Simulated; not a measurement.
A first try at a formation energy from the elements of MgAu and its elements, using the DFT code, driven from Python.

Run as a notebook:

```python
from collections import Counter
from dataclasses import dataclass
import csv
import warnings

import dft as az
import numpy as np
```

```python
@dataclass(frozen=True)
class RunConfig:
    kspacing: float = 0.15
    occupations: str = "cold"
    width_ev: float = 0.1


opts = RunConfig()
```

```python
PHASES = {
    "MgAu": (
        [(3.259, 0.0, 0.0), (0.0, 3.259, 0.0), (0.0, 0.0, 3.259)],
        [
            ("Mg", (0.5, 0.5, 0.5)),
            ("Au", (0.0, 0.0, 0.0)),
        ],
    ),
    "Mg": (
        [(3.2093, 0.0, 0.0), (-1.60465, 2.779335, 0.0), (0.0, 0.0, 5.2103)],
        [
            ("Mg", (1 / 3, 2 / 3, 0.25)),
            ("Mg", (2 / 3, 1 / 3, 0.75)),
        ],
    ),
    "Au": (
        [(0.0, 2.035, 2.035), (2.035, 0.0, 2.035), (2.035, 2.035, 0.0)],
        [
            ("Au", (0.0, 0.0, 0.0)),
        ],
    ),
}
```

```python
def build(vectors, sites):
    crystal = az.Crystal(lattice=az.Lattice(vectors))
    for symbol, position in sites:
        crystal = crystal.atom(symbol, position)
    return crystal


def ground_state(name, crystal):
    calc = (
        crystal.calculation()
        .functional(az.Functional.PBESOL)
        .basis(17 * az.Ha)
        .kpoints(spacing=opts.kspacing)
        .occupations(opts.occupations, width=opts.width_ev)
        .stress()
    )
    calc = calc.relax(force_tolerance=0.01, max_steps=30, fix_cell=["shape"])
    return calc.run(threads=1, backend="cpu")
```

```python
def counts(outcome):
    return Counter(site.symbol for site in outcome.lattice.sites)
```

```python
def formation_energy(outcome, mu):
    n = counts(outcome)
    return (outcome.report["energy_sigma0_ev"] - sum(k * mu[element] for element, k in n.items())) / sum(n.values())
```

```python
def volume_per_atom(outcome):
    return abs(np.linalg.det(outcome.lattice.cell_ang)) / len(outcome.lattice.sites)
```

```python
warnings.simplefilter("ignore", az.DeckWarning)
```

```python
phases = {name: build(*cell) for name, cell in PHASES.items()}
```

    Traceback (most recent call last):
      File "<cell 9>", line 1, in <module>
        phases = {name: build(*cell) for name, cell in PHASES.items()}
                        ~~~~~^^^^^^^
      File "<cell 4>", line 2, in build
        crystal = az.Crystal(lattice=az.Lattice(vectors))
                                     ~~~~~~~~~~^^^^^^^^^
    TypeError: Lattice.__init__() takes 1 positional argument but 2 were given

What is wrong, and how is it mended?

The fault: a lattice is made by Lattice.of, not by the class itself. The change:

```diff
--- before
+++ after
@@
 def build(vectors, sites):
-    crystal = az.Crystal(lattice=az.Lattice(vectors))
+    crystal = az.Crystal(lattice=az.Lattice.of(vectors))
     for symbol, position in sites:
```

Run as a notebook:

(earlier cells as before)

```python
def build(vectors, sites):
    crystal = az.Crystal(lattice=az.Lattice.of(vectors))
    for symbol, position in sites:
        crystal = crystal.atom(symbol, position)
    return crystal


def ground_state(name, crystal):
    calc = (
        crystal.calculation()
        .functional(az.Functional.PBESOL)
        .basis(17 * az.Ha)
        .kpoints(spacing=opts.kspacing)
        .occupations(opts.occupations, width=opts.width_ev)
        .stress()
    )
    calc = calc.relax(force_tolerance=0.01, max_steps=30, fix_cell=["shape"])
    return calc.run(threads=1, backend="cpu")
```

```python
def counts(outcome):
    return Counter(site.symbol for site in outcome.lattice.sites)
```

```python
def formation_energy(outcome, mu):
    n = counts(outcome)
    return (outcome.report["energy_sigma0_ev"] - sum(k * mu[element] for element, k in n.items())) / sum(n.values())
```

```python
def volume_per_atom(outcome):
    return abs(np.linalg.det(outcome.lattice.cell_ang)) / len(outcome.lattice.sites)
```

```python
warnings.simplefilter("ignore", az.DeckWarning)
```

```python
phases = {name: build(*cell) for name, cell in PHASES.items()}
```

```python
done = {}
for name, crystal in phases.items():
    done[name] = ground_state(name, crystal)
    print(f"{name}: {done[name].report['energy_sigma0_ev']:.4f} eV, {len(done[name].lattice.sites)} atoms")

# chemical potentials of the elements at zero temperature
references = {"Mg": "Mg", "Au": "Au"}
mu = {element: done[name].report["energy_sigma0_ev"] / len(done[name].lattice.sites) for element, name in references.items()}
```

    MgAu: -14920.3415 eV, 2 atoms
    Mg: -3824.0970 eV, 2 atoms
    Au: -13007.1006 eV, 1 atoms

```python
target = done["MgAu"]
heat = formation_energy(target, mu)
rows = [(name, len(o.lattice.sites), volume_per_atom(o), formation_energy(o, mu)) for name, o in done.items()]
with open("formation.csv", "w", newline="") as handle:
    writer = csv.writer(handle)
    writer.writerow(["phase", "atoms", "V (A^3/atom)", "E_form (eV/atom)"])
    writer.writerows([round(v, 4) if isinstance(v, float) else v for v in row] for row in rows)
print(open("formation.csv").read())
```

    phase,atoms,V (A^3/atom),E_form (eV/atom)
    MgAu,2,17.2733,-0.5962
    Mg,2,22.5285,0.0
    Au,1,17.0265,0.0

Notes:
- Total energies depend on the potentials; only differences at equal settings carry meaning.
- Atoms and volume are relaxed with the cell's shape held, which in cells of lower than cubic symmetry can hide stresses and shift volumes.
- Spin-orbit coupling, which matters for elements this heavy, is left out.
- The cells come from databases of deposited and of computed structures, and not all need be stable phases.
- The compound is the structure given, not necessarily its lowest; energies are at zero temperature, with no correction for gases. A semilocal functional's error on such energies is often 0.05 to 0.1 eV an atom, and 0.1 to 0.3 eV against gases such as O2 or F2.
- Finished in 37 s on 1 thread of Arm Neoverse V1 (shared host), peak memory 0.48 GiB.
